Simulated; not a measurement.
Space group P-3m1 (No. 164). a = 4.446 Å, b = 4.446 Å, c = 7.228 Å, α = 90.00°, β = 90.00°, γ = 120.00°
```csv
atom,site,symmetry,x,y,z
Ca,1a,-3m.,0.0000,0.0000,0.0000
Cd,2d,3m.,0.3333,0.6667,0.6342
As,2d,3m.,0.3333,0.6667,0.2355
```

Equation of state of this CaCd2As2 structure (not necessarily the ground state), with shape and atoms relaxed at each volume where symmetry leaves them free. The calculation used an electronic-structure code, DFT PBE, scalar-relativistic, plane waves, PAW.

Plane waves to 420 eV, a k mesh through Γ of 12×12×6 on the computed 5-atom cell and Gaussian smearing (0.01 eV); no spin polarisation.

```csv
V (Å³/atom),E − E(largest V) (meV/atom),P (GPa),gap on mesh (eV)
23.264,3.19,3.48,0.39
24.006,-8.47,1.61,0.30
24.749,-12.13,0.02,0.21
25.491,-8.96,-1.35,0.12
26.234,0.00,-2.50,0.04
```

**Question.** Fit a third-order Birch–Murnaghan equation to E(V).

**Answer.** V0 = 24.76 Å³/atom, B0 = 49 GPa, B0' = 4.4.

Run times: 5 of the runs behind this (inputs of 5 atoms) took 4.5 to 7.6 min of wall time each (median 4.7 min), on one thread of Intel Xeon at 2.5 GHz (Skylake/Cascade Lake). The hosts were shared with other jobs. The program was a development build.
